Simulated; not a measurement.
## Relaxation of Bi₂Pd

Level of theory: DFT PBEsol, scalar-relativistic, plane waves, PAW. (420 eV cutoff, 18×18×18 k-mesh, Gaussian smearing of 0.10 eV, no spin polarisation)

What was changed: relaxed at 15 GPa.

Spin–orbit coupling is left out, which can shift energies with elements as heavy as these.

Other phases may be more stable at this pressure.

Command:

```bash
dft run input.yaml --threads 1 --pin off --max-ram 2560MiB --backend cpu --events-out ev --progress --plain --runs-dir out
```

Input:

```yaml
crystal:
  lattice:
    - [-1.607933778, 1.607933778, 6.0026111684]
    - [1.607933778, -1.607933778, 6.0026111684]
    - [1.607933778, 1.607933778, -6.0026111684]
  atoms:
    - { symbol: Bi, position: [0.3579767361, 0.3579767361, 0.0] }
    - { symbol: Bi, position: [0.6420232639, 0.6420232639, 0.0] }
    - { symbol: Pd, position: [0.0, 0.0, 0.0] }
basis:
  ecutwfc: 420
kpoints:
  mp_grid: { grid: [18, 18, 18] }
hamiltonian:
  xc: pbesol
scf:
  occupations: { method: gaussian, width: 0.1 }
output:
  forces: true
  stress: true
  eigenvalues: true
relax:
  adjacent_minimum: "off"
  f_tol: 0.008
  max_steps: 50
  cell: { stress_tol: 0.08, p_target: 15.0 }
```

F is the free energy. Steps run on the plane waves of an earlier cell, but the last one, and at times one on the way, on a freshly chosen basis, so a repeated geometry can differ a little in energy. The relaxation lowers the enthalpy F + PV at the target pressure, so F itself can rise.

At step 2 F + PV rises: a step can overshoot before the optimiser corrects it.

Steps:

```
step F − F(1) (eV) largest force component (eV/Å) V (Å³/atom) P (GPa)
   1         0.0000                           0.390       20.693    17.15
   2         0.0414                           1.223       20.888    13.16
   3        -0.0859                           0.021       20.955    14.31
   4        -0.0580                           0.002       20.853    15.06
   5        -0.0581                           0.002       20.853    15.06
```

Relaxed structure:

```
CELL_PARAMETERS angstrom
-1.61545 1.61545 5.99289
1.61545 -1.61545 5.99289
1.61545 1.61545 -5.99289
ATOMIC_POSITIONS crystal
Bi 0.35587 0.35587 0.00000
Bi 0.64413 0.64413 0.00000
Pd 0.00000 0.00000 0.00000
```

Symmetry: I4/mmm, No. 139, tetragonal system. Conventional cell: a = 3.231 Å, b = 3.231 Å, c = 11.986 Å, α = 90.00°, β = 90.00°, γ = 90.00°. Bi (site symmetry 4mm) has 4 Pd at 2.86 Å and 4 Bi at 3.23 Å as nearest neighbours. Pd (site symmetry 4/mmm) is surrounded by 8 Bi at 2.86 Å and 4 Pd at 3.23 Å.

The run converged. The run took 3.6 min on 1 thread of Arm Neoverse V2, on a shared host, peak memory 0.88 GiB.